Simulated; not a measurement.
# How much do the gradients of BN with Mn replacing B depend on the method?

Cell: a supercell of BN (zinc blende type, F-43m) built from a structure deposited in the COD, with the ions relaxed around the defect (PBE).

```
CELL_PARAMETERS angstrom
0.00000 5.42250 5.42250
5.42250 0.00000 5.42250
5.42250 5.42250 0.00000
ATOMIC_POSITIONS crystal
Mn 0.00090 0.00090 0.99965
B 0.00182 0.00182 0.33410
B 0.00178 0.00178 0.66302
B 0.00192 0.33381 0.00236
B 0.00037 0.33315 0.33352
B 0.00191 0.33373 0.66254
B 0.00178 0.66287 0.00215
B 0.00181 0.66278 0.33378
B 0.00091 0.66628 0.66668
B 0.33381 0.00192 0.00236
B 0.33315 0.00037 0.33352
B 0.33373 0.00191 0.66254
B 0.33318 0.33318 0.00068
B 0.33318 0.33318 0.33355
B 0.33299 0.33299 0.66729
B 0.33357 0.66241 0.00228
B 0.33298 0.66690 0.33345
B 0.33297 0.66689 0.66722
B 0.66287 0.00178 0.00215
B 0.66278 0.00181 0.33378
B 0.66628 0.00091 0.66668
B 0.66241 0.33357 0.00228
B 0.66690 0.33298 0.33345
B 0.66689 0.33297 0.66722
B 0.66632 0.66632 0.00125
B 0.66687 0.66687 0.33340
B 0.66632 0.66632 0.66666
N 0.09486 0.09486 0.09555
N 0.08300 0.08300 0.41732
N 0.09470 0.09470 0.71568
N 0.08303 0.41715 0.08335
N 0.08304 0.41707 0.41711
N 0.08387 0.41619 0.75026
N 0.09429 0.71657 0.09481
N 0.08392 0.74981 0.41667
N 0.08393 0.74979 0.75013
N 0.41715 0.08303 0.08335
N 0.41707 0.08304 0.41711
N 0.41619 0.08387 0.75026
N 0.41691 0.41691 0.08337
N 0.41657 0.41657 0.41697
N 0.41658 0.41658 0.75043
N 0.41622 0.74986 0.08428
N 0.41657 0.75008 0.41695
N 0.41622 0.74986 0.75018
N 0.71657 0.09429 0.09481
N 0.74981 0.08392 0.41667
N 0.74979 0.08393 0.75013
N 0.74986 0.41622 0.08428
N 0.75008 0.41657 0.41695
N 0.74986 0.41622 0.75018
N 0.74978 0.74978 0.08432
N 0.74979 0.74979 0.41665
N 0.74993 0.74993 0.75033
```

Atoms are numbered from 1 in the order listed; like atoms form one site, named after its first atom.

First run. Method: Kohn–Sham DFT, PBE, plane waves and PAW, scalar-relativistic, collinear spin, 420 eV cutoff, Γ-centred 3×3×3 k-points, Fermi–Dirac smearing 0.01 eV, cell charge -1. Start moments as typed (μB): 5 on each Mn, none on the rest.

```json
{"site": "Mn", "atom": "1", "V_zz (10²¹ V/m²)": "-1.18", "η": "0.91", "m (μB)": "0.26"}
{"site": "B8", "atom": "8", "V_zz (10²¹ V/m²)": "0.38", "η": "0.81", "m (μB)": "0.00"}
{"site": "B16", "atom": "16", "V_zz (10²¹ V/m²)": "0.38", "η": "0.78", "m (μB)": "0.00"}
{"site": "N28", "atom": "28", "V_zz (10²¹ V/m²)": "-3.91", "η": "0.01", "m (μB)": "0.00"}
{"site": "N29", "atom": "29", "V_zz (10²¹ V/m²)": "-1.27", "η": "0.14", "m (μB)": "0.00"}
{"site": "N30", "atom": "30", "V_zz (10²¹ V/m²)": "-3.86", "η": "0.01", "m (μB)": "0.00"}
{"site": "N31", "atom": "31", "V_zz (10²¹ V/m²)": "-1.23", "η": "0.14", "m (μB)": "0.00"}
{"site": "N32", "atom": "32", "V_zz (10²¹ V/m²)": "-1.22", "η": "0.14", "m (μB)": "0.00"}
{"site": "N33", "atom": "33", "V_zz (10²¹ V/m²)": "-0.15", "η": "0.49", "m (μB)": "0.00"}
{"site": "N34", "atom": "34", "V_zz (10²¹ V/m²)": "-3.65", "η": "0.02", "m (μB)": "0.00"}
{"site": "N40", "atom": "40", "V_zz (10²¹ V/m²)": "-1.19", "η": "0.14", "m (μB)": "0.00"}
{"site": "N43", "atom": "43", "V_zz (10²¹ V/m²)": "-0.15", "η": "0.50", "m (μB)": "0.00"}
{"site": "N45", "atom": "45", "V_zz (10²¹ V/m²)": "-0.15", "η": "0.49", "m (μB)": "0.00"}
{"site": "N53", "atom": "53", "V_zz (10²¹ V/m²)": "-0.14", "η": "0.33", "m (μB)": "0.00"}
```

Second run. The same atoms and settings, except that a Hubbard term is added (U = 3.9 eV on Mn d).

(1) Given the first result, estimate the second.

Results:

(1) 

```
site  atom   V_zz     η  change of V_zz  m (μB)
  Mn     1  -0.35  0.82           +0.83    3.23
  B8     8   0.41  0.71           +0.03    0.01
 B16    16   0.41  0.65           +0.03    0.01
 N28    28  -5.96  0.00           -2.05    0.03
 N29    29  -1.64  0.13           -0.37    0.01
 N30    30  -5.94  0.00           -2.08    0.03
 N31    31  -1.61  0.14           -0.38    0.01
 N32    32  -1.60  0.14           -0.38    0.01
 N33    33  -0.18  0.38           -0.03    0.00
 N34    34  -5.90  0.00           -2.25    0.03
 N40    40  -1.57  0.15           -0.38    0.01
 N43    43  -0.17  0.42           -0.02    0.00
 N45    45  -0.17  0.44           -0.02    0.00
 N53    53  -0.15  0.69           -0.01    0.00
```

The largest change of V_zz is on N34, from -3.65 to -5.90. In per cent, |V_zz| changes by +52 to +62 on N (all sites that start above 2). On N43, N33, N45, N53, N35, N52, N36 (not all in the table) V_xx and V_yy change places (or their axes turn by over 50°), so the two values of η hide a larger change. The table leaves out 20 of the 34 sites, with |V_zz| up to 0.42; their tensors move by 0.10 at most along any direction. The statements above cover all sites. The absolute magnetisation of the cell goes from 0.6 to 5.0 μB. The first run finds no gap above 0.1 eV, the second does.

The defect repeats with the cell of 54 atoms, so it feels its images: sites between two images don't show the values beside a lone defect, and zeros or small values of η there can come from the images' arrangement. A uniform background compensates the cell's charge.
For the first run: The centre was started off its lattice site, so that it could distort. The defect cell has no gap above 0.1 eV on its mesh, so the values can hang on the smearing and the k-mesh. The cell keeps the host's lattice, where the PBE pressure is 12 GPa (in a charged cell this depends on the convention for the mean potential). The run lost most of its start moments on Mn; a state with other moments may lie lower.
For the second run: The cell keeps the host's lattice, where the PBE+U pressure is 16 GPa (in a charged cell this depends on the convention for the mean potential).

Run times: of two timed runs behind this (inputs of 54 atoms), the shorter took 89 s of wall time and the longer 14 min, on 4 threads of Arm Neoverse V2. Launch command: `dft run input.yaml --threads 4 --pin off --max-ram 8192MiB --backend cpu --events-out ev --progress --plain --runs-dir out`. The machines were shared, and the program was a development build.
